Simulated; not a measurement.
# ZrPbO3 (Pm-3m): further runs

One crystal, ZrPbO3, is run at these levels: r2SCAN+U; tasks: projected density of states.

Everything below comes from runs of the program. Logs are shortened: lines on timing, memory, paths and dates and some standing lists are left out, and cuts for length are marked.

### Step 1. The crystal as given

It takes space group Pm-3m (No. 221, cubic). The conventional cell has a = 4.209 Å, b = 4.209 Å, c = 4.209 Å, α = 90.00°, β = 90.00°, γ = 90.00°. Around Pb (site symmetry m-3m) lie 12 O at 2.98 Å. Zr (site symmetry m-3m) has 6 O at 2.10 Å as nearest neighbours. Around O (site symmetry 4/mmm) lie 2 Zr at 2.10 Å.

The cell is a database's computed one.

### Step 2. Projected density of states, r2SCAN+U

input.yaml

```yaml
crystal:
  lattice:
    - [4.208933, 0.0, 0.0]
    - [0.0, 4.208933, 0.0]
    - [0.0, 0.0, 4.208933]
  atoms:
    - { symbol: Pb, position: [0.5, 0.5, 0.5] }
    - { symbol: Zr, position: [0.0, 0.0, 0.0] }
    - { symbol: O, position: [0.0, 0.5, 0.0] }
    - { symbol: O, position: [0.0, 0.0, 0.5] }
    - { symbol: O, position: [0.5, 0.0, 0.0] }
hamiltonian:
  xc: r2scan
  pseudopotentials: { kind: paw }
  hubbard: { sites: [{ species: Zr, l: d, u_eff: 2.0 }] }
kpoints:
  mp_grid: { grid: [6, 6, 6] }
scf:
  occupations: { method: fermi_dirac, width: 0.05 }
  n_extra_bands: 12
output:
  forces: true
  stress: true
  eigenvalues: true
  dos: { projected: true, de: 0.05, nscf_kmesh: { grid: [9, 9, 9] } }
```

Potentials or basis: built-in PAW.

Started as:

```console
dft run input.yaml --threads 2 --pin off --max-ram 5632MiB --backend cpu --events-out ev --progress --plain --runs-dir out
```

The log of the run:

```text
Warning: RAYON_NUM_THREADS=2 ignored (pool sized by the plan → 2); use --threads N
Pb: projections on atomic orbitals take those of the free atom [Xe 4f14] 5d10 6s2 6p2, of charge +0.00 (hamiltonian.pseudopotentials.projection_atoms); the dataset's partial waves leave at most 2.1e-5 of an orbital's norm unspanned inside its sphere
Zr: projections on atomic orbitals take those of the free atom [Ar 3d10] 4s2 4p6 4d2 5s2, of charge +0.00 (hamiltonian.pseudopotentials.projection_atoms); the dataset's partial waves leave at most 4.4e-6 of an orbital's norm unspanned inside its sphere
O: projections on atomic orbitals take those of the free atom [He] 2s2 2p4, of charge +0.00 (hamiltonian.pseudopotentials.projection_atoms); the dataset's partial waves leave at most 1.9e-8 of an orbital's norm unspanned inside its sphere
scf.n_extra_bands = 12 over 22 filled bands (N_el = 44.0): the run solves 34 bands
Engine: dft, aarch64-unknown-linux-gnu
Pseudopotentials: kind: paw
Pseudopotential: Pb, paw, valence charge 14, recommended cutoff 500 eV (meta_gga), Pb.paw
Pseudopotential: Zr, paw, valence charge 12, recommended cutoff 500 eV (meta_gga), Zr.paw
Pseudopotential: O, paw, valence charge 6, recommended cutoff 500 eV (meta_gga), O.paw
Functional definition: r2SCAN
  parameter k0 = 0.174
  parameter k1 = 0.065
  parameter a1 = 4.9479
  exchange = r2scan_x(k0 = k0, k1 = k1, a1 = a1)
  correlation = r2scan_c
Crystal: 5 atoms, lattice volume = 74.562 Å³
Basis set: ecut = 500 eV, 1863 PW (Γ), exchange–correlation on 128×128×128 points (64 copies of the dense FFT grid, shifted against one another)
Bands: 34, of which v1, the nominal top of the filled ones, is band 22 counted from 1 (21 counted from 0)
Symmetry: 48 space group operations
Space group: Pm-3m (ITA 221), of the structure as read, at distance tolerance 4.2e-5 Å
k-points: 20 of 216
Non-local potential: Pb, projectors of the file, l = 0: 2, l = 1: 2, l = 2: 2, l = 3: 2
Non-local potential: Zr, projectors of the file, l = 0: 3, l = 1: 2, l = 2: 2, l = 3: 2
Non-local potential: O, projectors of the file, l = 0: 2, l = 1: 2, l = 2: 1
PAW form: soft (Blöchl's): semilocal exchange-correlation on the pseudo side does not see the compensation charge
PAW frozen core: Pb, regenerated for the run's functional (the file was generated under x = pbe(κ = 0.804, μ = 0.2195149727645171), c = pbe(β = 0.06672455060314922))
PAW frozen core: Zr, regenerated for the run's functional (the file was generated under x = pbe(κ = 0.804, μ = 0.2195149727645171), c = pbe(β = 0.06672455060314922))
PAW frozen core: O, regenerated for the run's functional (the file was generated under x = pbe(κ = 0.804, μ = 0.2195149727645171), c = pbe(β = 0.06672455060314922))
PAW one-centre angular grid: Pb, 590 points (default); XC on 160 Gauss nodes
PAW one-centre angular grid: Zr, 590 points (default); XC on 160 Gauss nodes
PAW one-centre angular grid: O, 302 points (default); XC on 160 Gauss nodes
Initial density: superposition of atomic densities (chi_scale 0.1, normalization cell, long waves of neutral atoms under a Hubbard term (reshape's long-wave potential 0.00 eV rms, cloud 2.41 Å wide))
Initial wavefunctions: pseudopotential atomic-orbital guess
Functional: x = r2scan, c = r2scan; τ floored in thin density (d = 2e-4 eV/Å³)
SCF iter   1: F=—  HF=-17826.445254 eV  |F-HF|=—  |Δ(HF+E_count)|=         —  Δρ=6.58e-2  dr2=4.98e0  dr2_τ=5.53e-1  ethr=3.10e-3  ⟨swp⟩=6.2  Hψ=3137  notcnv=0  defer=4
preconditioner: auto → Resta (q_TF=auto, 2.499 Å⁻¹)  ε∞=2.9  [insulator: Δε(μ)=3.872 eV  Ē_g=20.112 eV  σ=0.050 eV  W_gap=1.00  n_scr=18 (ndim 8)  ℏωp=27.9 eV  f_vac=0.000  D(μ)=0.00/eV (n_scr^D=0)  ε∞_Penn≈2.9]
SCF iter   2: F=—  HF=-17825.494303 eV  |F-HF|=—  |Δ(HF+E_count)|=   9.51e-1  Δρ=3.90e-2  dr2=9.57e-1  dr2_τ=1.52e-1  ethr=3.10e-3  ⟨swp⟩=3.0  Hψ=1403  notcnv=0  defer=98
SCF iter   3: F=—  HF=-17825.430148 eV  |F-HF|=—  |Δ(HF+E_count)|=   6.42e-2  Δρ=1.53e-2  dr2=2.57e-1  dr2_τ=1.94e-2  ethr=2.17e-3  ⟨swp⟩=2.1  Hψ=978  notcnv=0  defer=104
SCF iter   4: F=—  HF=-17825.408615 eV  |F-HF|=—  |Δ(HF+E_count)|=   2.15e-2  Δρ=3.22e-3  dr2=4.42e-3  dr2_τ=1.03e-3  ethr=5.84e-4  ⟨swp⟩=2.9  Hψ=946  notcnv=0  defer=104
SCF iter   5: F=—  HF=-17825.410561 eV  |F-HF|=—  |Δ(HF+E_count)|=   1.95e-3  Δρ=6.62e-4  dr2=3.25e-4  dr2_τ=2.25e-5  ethr=1.01e-5  ⟨swp⟩=2.0  Hψ=1399  notcnv=0  defer=104
SCF iter   6: F=—  HF=-17825.410730 eV  |F-HF|=—  |Δ(HF+E_count)|=   1.69e-4  Δρ=1.43e-4  dr2=1.81e-5  dr2_τ=1.20e-6  ethr=7.39e-7  ⟨swp⟩=2.0  Hψ=896  notcnv=0  defer=104
SCF iter   7: F=—  HF=-17825.410732 eV  |F-HF|=—  |Δ(HF+E_count)|=   1.46e-6  Δρ=4.12e-5  dr2=1.70e-6  dr2_τ=5.84e-8  ethr=4.11e-8  ⟨swp⟩=2.8  Hψ=900  notcnv=0  defer=104
SCF iter   8: F=-17825.410732 eV  HF=-17825.410732 eV  |F-HF|=2.60e-9  |Δ(HF+E_count)|=   2.26e-7  Δρ=3.27e-6  dr2=4.77e-9  dr2_τ=1.09e-9  ethr=2.27e-10  ⟨swp⟩=10.8  Hψ=3998  notcnv=0
SCF 1 converged in 8 iterations: F = -17825.410732 eV  dr2 = 4.77e-9
NSCF: frozen V_eff on 35 k-points
SCF converged after 8 iterations
Free energy (F): -17825.410732 eV
Harris-Foulkes:  -17825.410732 eV  (|F-HF|=2.60e-9)
Internal energy: -17825.410732 eV  (E = F + TS)
E sigma→0 (E₀):  -17825.410732 eV
Fermi energy:    10.289331 eV
--- Per-component energies (eV) ---
  E_band       = -178.713200
  E_kinetic    = 1145.280779
  E_local      = -2568.118304  (includes V_loc(G=0)·N_el)
  E_nonlocal   = 566.815124
  E_hartree    = 916.603306
  E_xc         = -586.883327
  E_vxc        = -676.390349  (∫ρ·V_xc dr)
  E_hubbard    = 1.613934  (on-site DFT+U / exact-exchange correction)
  E_vhub       = 1.155445  (the Hubbard potential's part of the band-sum identity)
  E_paw        = -13877.794136  (= ΣΔE_a)
  E_vpaw       = -524.126583  (= ΣTr[D̂ρ^β])
  E_aug_tail   = 0.003048  (compensation charges beyond the density's cutoff)
  E_vtau       = 43.461759  (kinetic-family band-sum trace: ∫τ·v_τ [+ j·A + Jᵃ·Aᵃ] dr)
  E_ewald      = -3423.636094
  E_core_change = 0.704938  (= ΣΔE_core)
  E_smearing   = -0.000000  (= −TS)
  E_closure    = 0.000000  (closes the sum)
  Σ components = -17825.410732   (vs F -17825.410732, Δ=0.00e0)
--- Forces (eV/Å), atoms counted from 1 ---
  atom   1  Pb     0.00000000    -0.00000000    -0.00000000
  atom   2  Zr    -0.00000000     0.00000000     0.00000000
  atom   3  O      0.00000000     0.00000000    -0.00000000
  atom   4  O      0.00000000    -0.00000000     0.00000000
  atom   5  O      0.00000000    -0.00000000     0.00000000
  max |Σ_I F_I| component: 8.50e-29 eV/Å
--- Stress (GPa, compression-positive) ---
       -4.656393      -0.000000       0.000000
        0.000000      -4.656393       0.000000
        0.000000       0.000000      -4.656393
  P = ⅓ Tr σ = -4.6564 GPa (-46.564 kbar)
--- Band table (eV; the first three rows and the last of 20) ---
  k-point 0: bands = ["-40.1736", "-17.5492", "-17.5492", "-17.5492", "-8.7551", "-8.2903", "-8.2903", "-7.5549", "-7.5549", "-7.5549", "-7.4468", "-7.4468", "2.5528", "6.3973", "6.3973", "6.3973", "7.9106", "7.9106", "7.9106", "8.3522", "8.3522", "8.3522", "13.4282", "13.4282", "13.4282", "15.5362", "15.5362", "15.5362", "16.6423", "16.6423", "18.8769", "18.8769", "20.3535", "25.6085"]
  k-point 1: bands = ["-40.1728", "-17.6136", "-17.5479", "-17.5479", "-8.6565", "-8.2600", "-8.1552", "-7.5590", "-7.5590", "-7.5546", "-7.4795", "-7.4238", "2.3486", "6.4520", "6.4520", "6.4636", "7.7574", "7.7574", "7.8517", "7.8641", "8.3166", "8.3166", "13.4392", "13.8414", "13.8414", "14.2910", "15.4166", "15.4166", "16.6648", "17.4946", "19.2098", "19.6356", "21.4831", "24.8707"]
  k-point 2: bands = ["-40.1708", "-17.7381", "-17.5452", "-17.5452", "-8.5322", "-8.1903", "-7.8496", "-7.5671", "-7.5671", "-7.5541", "-7.5540", "-7.3184", "2.0030", "5.6283", "6.5656", "6.5656", "7.4386", "7.4386", "7.7384", "8.2086", "8.3210", "8.3210", "12.5145", "13.4616", "14.3537", "14.3537", "15.5257", "15.5257", "16.7010", "18.7492", "20.0006", "20.7654", "23.8322", "23.8848"]
  k-point 19: bands = ["-40.1644", "-17.7843", "-17.7843", "-17.7843", "-7.8604", "-7.8604", "-7.8604", "-7.5335", "-7.5335", "-6.9984", "-6.9984", "-6.9984", "2.8402", "4.6863", "4.6863", "4.6863", "5.0764", "5.0764", "5.3060", "8.8761", "8.8761", "8.8761", "14.7840", "14.7840", "14.7840", "16.5627", "16.5627", "16.5627", "19.9033", "19.9033", "19.9033", "21.4622", "21.4622", "24.0168"]
Occupation matrices written to <dir>
```

Run time: 8.7 s. Hardware: 2 threads of Arm Neoverse V1, shared host; peak memory 0.56 GiB.

Results:

| Property | Result |
| --- | --- |
| Free energy | -17825.4107 eV |
| Pressure | -4.7 GPa |
| Band gap on the k mesh | 2.70 eV, indirect (least direct gap 2.84 eV) |

Levels at points of the mesh, in eV from the valence-band top:
```tsv
k point	band 19	band 20	band 21	band 22	band 23	band 24	band 25	band 26
(0.00, 0.00, 0.00)	-0.99	-0.55	-0.55	-0.55	4.53	4.53	4.53	6.64
(0.00, 0.00, -0.50)	-1.21	-0.56	-0.56	-0.13	2.70	4.58	5.45	5.45
(0.00, -0.50, -0.50)	-1.86	-1.59	-0.98	0.00	4.64	4.68	4.68	6.46
(-0.50, -0.50, -0.50)	-3.59	-0.02	-0.02	-0.02	5.89	5.89	5.89	7.67
```

States per cell in windows of 1 eV (zero at the valence-band top; states under -8 eV left out):
```tsv
from (eV)	total	O 2p	Zr 4d	Pb 6p	Pb 6s	O 2s	Zr 5s
-8.0	0.54	0.08	0.04	0.00	0.40	0.01	0.00
-7.0	1.46	0.18	0.07	0.02	1.14	0.04	0.02
-6.0	0.00	0.00	0.00	0.00	0.00	0.00	0.00
-5.0	0.03	0.02	0.01	0.01	0.00	0.00	0.00
-4.0	3.40	2.35	0.67	0.21	0.01	0.02	0.10
-3.0	4.66	3.49	0.49	0.41	0.07	0.04	0.05
-2.0	4.15	3.43	0.33	0.11	0.15	0.03	0.01
-1.0	5.76	5.33	0.09	0.08	0.14	0.01	0.00
0.0	0.00	0.00	0.00	0.00	0.00	0.00	0.00
1.0	0.00	0.00	0.00	0.00	0.00	0.00	0.00
2.0	0.01	0.00	0.00	0.01	0.00	0.00	0.00
3.0	0.93	0.09	0.05	0.69	0.01	0.07	0.01
4.0	2.20	0.27	0.54	1.28	0.01	0.06	0.01
5.0	3.99	0.65	1.22	2.03	0.00	0.03	0.00
6.0	3.63	0.49	2.24	0.79	0.01	0.01	0.00
7.0	1.29	0.27	0.91	0.03	0.01	0.01	0.00
```

Eigenvalues of the final occupation matrices:
| site | spin | trace | eigenvalues |
| --- | --- | --- | --- |
| site 1 | 1 | 1.04 | 0.16 0.16 0.16 0.27 0.27 |

Caveat: spin-orbit coupling is left out, which as a rule narrows the gap of such compounds by several tenths of an eV; the PAW data sets come from PBE, with cores solved anew for the run's functional, which leaves a small shift of forces and pressure; the density of states is complete only up to the lowest level of the last band computed. A k mesh can miss the band edges.

### Step 3. Projected density of states, r2SCAN+U

input.yaml: that of step 2 with these lines changed.

```diff
@@ -14,3 +14,3 @@
   pseudopotentials: { kind: paw }
-  hubbard: { sites: [{ species: Zr, l: d, u_eff: 2.0 }] }
+  hubbard: { sites: [{ species: Zr, l: d, u_eff: 3.0 }] }
 kpoints:
```

Potentials or basis: built-in PAW.

Started as:

```console
dft run input.yaml --threads 2 --pin off --max-ram 5632MiB --backend cpu --events-out ev --progress --plain --runs-dir out
```

It took 8.6 s on 2 threads of Arm Neoverse V1, shared host; peak memory 0.56 GiB.

It converged, with:

* Free energy: -17824.6120 eV
* Pressure: -4.1 GPa
* Band gap on the k mesh: 2.68 eV, indirect (least direct gap 2.82 eV)

Levels at points of the mesh, in eV from the valence-band top:
```
              k point  band 20  band 21  band 22  band 23  band 24  band 25
   (0.00, 0.00, 0.00)    -0.57    -0.57    -0.57     4.75     4.75     4.75
  (0.00, 0.00, -0.50)    -0.58    -0.58    -0.14     2.68     4.80     5.49
 (0.00, -0.50, -0.50)    -1.57    -1.02     0.00     4.61     4.67     4.67
(-0.50, -0.50, -0.50)    -0.02    -0.02    -0.02     5.87     5.87     5.87
```

States per cell in windows of 1 eV (zero at the valence-band top; states under -8 eV left out):
```
from (eV)  total  O 2p  Zr 4d  Pb 6p  Pb 6s  O 2s  Zr 5s
     -8.0   0.50  0.08   0.04   0.00   0.37  0.01   0.00
     -7.0   1.50  0.19   0.07   0.02   1.17  0.04   0.02
     -6.0   0.00  0.00   0.00   0.00   0.00  0.00   0.00
     -5.0   0.01  0.01   0.00   0.00   0.00  0.00   0.00
     -4.0   3.37  2.34   0.65   0.21   0.01  0.02   0.10
     -3.0   4.67  3.52   0.47   0.42   0.07  0.04   0.05
     -2.0   4.17  3.46   0.32   0.11   0.15  0.03   0.01
     -1.0   5.74  5.31   0.09   0.08   0.14  0.01   0.00
      0.0   0.03  0.03   0.00   0.00   0.00  0.00   0.00
      1.0   0.00  0.00   0.00   0.00   0.00  0.00   0.00
      2.0   0.01  0.00   0.00   0.01   0.00  0.00   0.00
      3.0   0.93  0.09   0.04   0.69   0.01  0.07   0.01
      4.0   1.87  0.25   0.24   1.27   0.01  0.06   0.01
      5.0   4.17  0.64   1.31   2.12   0.00  0.03   0.00
      6.0   3.28  0.41   2.12   0.65   0.01  0.01   0.00
      7.0   1.78  0.34   1.27   0.07   0.01  0.01   0.00
```

Eigenvalues of the final occupation matrices:
```csv
site,spin,trace,eigenvalues
site 1,1,1.01,0.16 0.16 0.16 0.27 0.27
```

Caveat: spin-orbit coupling is left out, which as a rule narrows the gap of such compounds by several tenths of an eV; the PAW data sets come from PBE, with cores solved anew for the run's functional, which leaves a small shift of forces and pressure; the density of states is complete only up to the lowest level of the last band computed.

### Step 4. Projected density of states, r2SCAN+U

input.yaml: that of step 3 with these lines changed.

```diff
@@ -14,3 +14,3 @@
   pseudopotentials: { kind: paw }
-  hubbard: { sites: [{ species: Zr, l: d, u_eff: 3.0 }] }
+  hubbard: { sites: [{ species: Zr, l: d, u_eff: 4.0 }] }
 kpoints:
```

Started as:

```console
dft run input.yaml --threads 2 --pin off --max-ram 5632MiB --backend cpu --events-out ev --progress --plain --runs-dir out
```

It took 8.7 s on 2 threads of Arm Neoverse V1, shared host; peak memory 0.56 GiB.

Results (log left out):

| Quantity | Value |
| --- | --- |
| Free energy | -17823.8300 eV |
| Pressure | -3.6 GPa |
| Band gap on the k mesh | 2.67 eV, indirect (least direct gap 2.81 eV) |

Levels at points of the mesh, in eV from the valence-band top:
| k point | band 18 | band 19 | band 20 | band 21 | band 22 | band 23 | band 24 | band 25 | band 26 | band 27 |
| --- | --- | --- | --- | --- | --- | --- | --- | --- | --- | --- |
| (0.00, 0.00, 0.00) | -1.00 | -1.00 | -0.59 | -0.59 | -0.59 | 4.99 | 4.99 | 4.99 | 6.61 | 6.61 |
| (0.00, 0.00, -0.50) | -1.66 | -1.23 | -0.60 | -0.60 | -0.15 | 2.67 | 5.03 | 5.51 | 5.51 | 7.22 |
| (0.00, -0.50, -0.50) | -1.76 | -1.76 | -1.54 | -1.05 | 0.00 | 4.59 | 4.66 | 4.66 | 6.80 | 6.80 |
| (-0.50, -0.50, -0.50) | -3.78 | -3.68 | -0.02 | -0.02 | -0.02 | 5.86 | 5.86 | 5.86 | 7.95 | 7.95 |

States per cell in windows of 1 eV (zero at the valence-band top; states under -8 eV left out):
```csv
from (eV),total,O 2p,Zr 4d,Pb 6p,Pb 6s,O 2s,Zr 5s
-8.0,0.44,0.07,0.03,0.00,0.33,0.01,0.00
-7.0,1.56,0.19,0.07,0.02,1.22,0.04,0.02
-6.0,0.00,0.00,0.00,0.00,0.00,0.00,0.00
-5.0,0.00,0.00,0.00,0.00,0.00,0.00,0.00
-4.0,3.33,2.32,0.63,0.21,0.01,0.02,0.10
-3.0,4.68,3.54,0.45,0.44,0.06,0.04,0.05
-2.0,4.19,3.48,0.32,0.11,0.15,0.03,0.01
-1.0,5.71,5.28,0.09,0.08,0.14,0.01,0.00
0.0,0.09,0.09,0.00,0.00,0.00,0.00,0.00
1.0,0.00,0.00,0.00,0.00,0.00,0.00,0.00
2.0,0.01,0.00,0.00,0.01,0.00,0.00,0.00
3.0,0.93,0.09,0.04,0.70,0.01,0.07,0.01
4.0,1.71,0.25,0.10,1.26,0.01,0.06,0.01
5.0,4.15,0.61,1.21,2.22,0.00,0.03,0.00
6.0,2.83,0.33,1.91,0.51,0.00,0.00,0.00
7.0,2.39,0.41,1.74,0.11,0.01,0.01,0.00
```

Eigenvalues of the final occupation matrices:
| site | spin | trace | eigenvalues |
| --- | --- | --- | --- |
| site 1 | 1 | 0.98 | 0.15 0.15 0.15 0.27 0.27 |

Caveat: spin-orbit coupling is left out, which as a rule narrows the gap of such compounds by several tenths of an eV; the PAW data sets come from PBE, with cores solved anew for the run's functional, which leaves a small shift of forces and pressure; the density of states is complete only up to the lowest level of the last band computed.

(Continued in part 2 of 2.)
